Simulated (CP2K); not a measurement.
Runs of CP2K 2026.2 on GaAs. It takes space group F-43m (No. 216, cubic). Conventional cell: a = 5.654 Å, b = 5.654 Å, c = 5.654 Å, α = 90.00°, β = 90.00°, γ = 90.00°. As (site symmetry -43m) has 4 Ga at 2.45 Å as nearest neighbours. Around Ga (site symmetry -43m) lie 4 As at 2.45 Å. 

```tsv
task	level	potentials or basis	spin	k mesh	smearing	EPS_DEFAULT	NGRIDS	points a segment of the path (NPOINTS)	bands added on the path	soc after scf	gap on the mesh (eV)	pressure (GPa)
band structure	r2SCAN	GTH_SOC_POTENTIALS As GTH-PBE-q5, Ga GTH-PBE-q13; DZVP-MOLOPT-SR-GTH basis	SOC, no magnetisation	8 × 8 × 8	fermi-dirac 0.05 eV	1.0E-9	5	10	6	yes	-	1.0
band structure	r2SCAN	GTH_POTENTIALS As GTH-PBE-q5, Ga GTH-PBE-q13; DZVP-MOLOPT-SR-GTH basis	off	8 × 8 × 8	fermi-dirac 0.05 eV	1.0E-9	5	10	6	-	(b)	1.0
band structure	PBE	GTH_SOC_POTENTIALS As GTH-PBE-q5, Ga GTH-PBE-q13; DZVP-MOLOPT-SR-GTH basis	SOC, no magnetisation	8 × 8 × 8	fermi-dirac 0.05 eV	1.0E-9	5	10	6	yes	-	4.2
single point	PBE	POTENTIAL_UZH As GTH-PBE-q5, Ga GTH-PBE-q13; TZVP-MOLOPT-PBE-GTH basis	off	8 × 8 × 8	gaussian 0.012 eV	1.0E-10	4	-	-	-	0.48	(a)
electron localisation function	PBEsol	GTH_POTENTIALS As GTH-PBE-q5, Ga GTH-PBE-q13; DZVP-MOLOPT-SR-GTH basis	off	6 × 6 × 6	fermi-dirac 0.05 eV	1.0E-9	5	-	-	-	0.39	1.9
band structure	PBE	GTH_POTENTIALS As GTH-PBE-q5, Ga GTH-PBE-q13; DZVP-MOLOPT-SR-GTH basis	off	8 × 8 × 8	fermi-dirac 0.05 eV	1.0E-9	5	10	6	-	0.50	4.2
```

Alike in all rows: cell as given.

Problem. Estimate the missing entries.

Solution. (a) 4.0; (b) 0.68.

Caveats: the basis of atomic orbitals isn't converged, which shifts pressures, moduli and gaps; the potentials were made for another functional, which shifts forces and pressure (some runs); the run breaks the cell's symmetry a little (some runs).

A k mesh can miss the band edges, and rows without SOC leave out spin-orbit coupling on As, Ga.

Time and hardware: 6 timed runs behind this (inputs of 2 atoms) took 22 to 92 s of wall time each (median 40 s), on 1 to 4 threads of Arm Neoverse V1 or Intel Xeon Platinum 8488C (Sapphire Rapids). Among them: PBE band structure, 25 s on one thread; PBE band structure with spin-orbit coupling, 37 s on one thread; PBE single point, 43 s on one thread; r2SCAN band structure, 81 s on one thread; r2SCAN band structure with spin-orbit coupling, 92 s on one thread. Each time covers all that its run computed. The hosts were shared with other jobs.
